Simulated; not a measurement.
A relaxation computed with an electronic-structure code, from input to last step.

```yaml
crystal:
  lattice:
    - [2.266627103, 1.3086377681, 7.3999045717]
    - [-2.266627103, 1.3086377681, 7.3999045717]
    - [0.0, -2.6172755361, 7.3999045717]
  atoms:
    - { symbol: Zn, position: [0.500207, 0.500207, 0.500207] }
    - { symbol: Cd, position: [0.999394, 0.999394, 0.999394] }
    - { symbol: Te, position: [0.87033, 0.87033, 0.87033] }
    - { symbol: Te, position: [0.380069, 0.380069, 0.380069] }
basis:
  ecutwfc: 500
kpoints:
  mp_grid: { grid: [9, 9, 9] }
hamiltonian:
  xc: r2scan
scf:
  occupations: { method: gaussian, width: 0.02 }
output:
  forces: true
  stress: true
  eigenvalues: true
relax:
  adjacent_minimum: "off"
  f_tol: 0.005
  max_steps: 80
  cell: { stress_tol: 0.05 }
```

```bash
dft run input.yaml --threads 1 --pin off --max-ram 2560MiB --backend cpu --events-out ev --progress --plain --runs-dir out
```

Level of theory: DFT r2SCAN, scalar-relativistic, plane waves, PAW.

Of 6 frames 6 are shown, positions in Å and forces in eV/Å; the SCF threshold varies from step to step. Steps run on the plane waves of an earlier cell, with a Pulay correction in the pressure. The basis is chosen afresh for the last frame, the zero of the energies, and at times for earlier ones too; energy and pressure step there, also at an unchanged geometry.

```xyz
4
Lattice="2.2666 1.3086 7.3999 -2.2666 1.3086 7.3999 0.0000 -2.6173 7.3999" Properties=species:S:1:pos:R:3:forces:R:3 pbc="T T T" step=1 free_energy_over_end_meV_per_atom=5.07 pressure_GPa=-1.34
Zn    0.0000    0.0000   11.1045    0.0000    0.0000    0.0168
Cd    0.0000    0.0000   22.1863    0.0000    0.0000   -0.0622
Te    0.0000    0.0000   19.3211    0.0000    0.0000    0.0197
Te    0.0000    0.0000    8.4374    0.0000    0.0000    0.0257
4
Lattice="2.2234 1.2837 7.3122 -2.2234 1.2837 7.3122 0.0000 -2.5674 7.3122" Properties=species:S:1:pos:R:3:forces:R:3 pbc="T T T" step=2 free_energy_over_end_meV_per_atom=1.16 pressure_GPa=0.77
Zn    0.0000    0.0000   10.9860    0.0000    0.0000   -0.0343
Cd    0.0000    0.0000   21.8941    0.0000    0.0000    0.0595
Te    0.0000    0.0000   19.0997    0.0000    0.0000   -0.0845
Te    0.0000    0.0000    8.3461    0.0000    0.0000    0.0595
4
Lattice="2.2359 1.2909 7.3600 -2.2359 1.2909 7.3600 0.0000 -2.5818 7.3600" Properties=species:S:1:pos:R:3:forces:R:3 pbc="T T T" step=3 free_energy_over_end_meV_per_atom=-0.16 pressure_GPa=-0.04
Zn    0.0000    0.0000   11.0509    0.0000    0.0000    0.0020
Cd    0.0000    0.0000   22.0452    0.0000    0.0000   -0.0030
Te    0.0000    0.0000   19.2163    0.0000    0.0000    0.0239
Te    0.0000    0.0000    8.4074    0.0000    0.0000   -0.0229
4
Lattice="2.2350 1.2904 7.3613 -2.2350 1.2904 7.3613 0.0000 -2.5808 7.3613" Properties=species:S:1:pos:R:3:forces:R:3 pbc="T T T" step=4 free_energy_over_end_meV_per_atom=-0.18 pressure_GPa=-0.01
Zn    0.0000    0.0000   11.0511    0.0000    0.0000    0.0054
Cd    0.0000    0.0000   22.0493    0.0000    0.0000   -0.0013
Te    0.0000    0.0000   19.2241    0.0000    0.0000   -0.0110
Te    0.0000    0.0000    8.4059    0.0000    0.0000    0.0068
4
Lattice="2.2350 1.2904 7.3590 -2.2350 1.2904 7.3590 0.0000 -2.5808 7.3590" Properties=species:S:1:pos:R:3:forces:R:3 pbc="T T T" step=5 free_energy_over_end_meV_per_atom=-0.18 pressure_GPa=0.00
Zn    0.0000    0.0000   11.0490    0.0000    0.0000    0.0006
Cd    0.0000    0.0000   22.0423    0.0000    0.0000    0.0003
Te    0.0000    0.0000   19.2167    0.0000    0.0000   -0.0005
Te    0.0000    0.0000    8.4041    0.0000    0.0000   -0.0004
4
Lattice="2.2350 1.2904 7.3590 -2.2350 1.2904 7.3590 0.0000 -2.5808 7.3590" Properties=species:S:1:pos:R:3:forces:R:3 pbc="T T T" step=6 free_energy_over_end_meV_per_atom=0.00 pressure_GPa=-0.01
Zn    0.0000    0.0000   11.0490    0.0000    0.0000    0.0006
Cd    0.0000    0.0000   22.0423    0.0000    0.0000    0.0003
Te    0.0000    0.0000   19.2167    0.0000    0.0000   -0.0005
Te    0.0000    0.0000    8.4041    0.0000    0.0000   -0.0004
```

The run took 8.6 min on 1 thread of Arm Neoverse V1 (shared host), peak memory 0.91 GiB.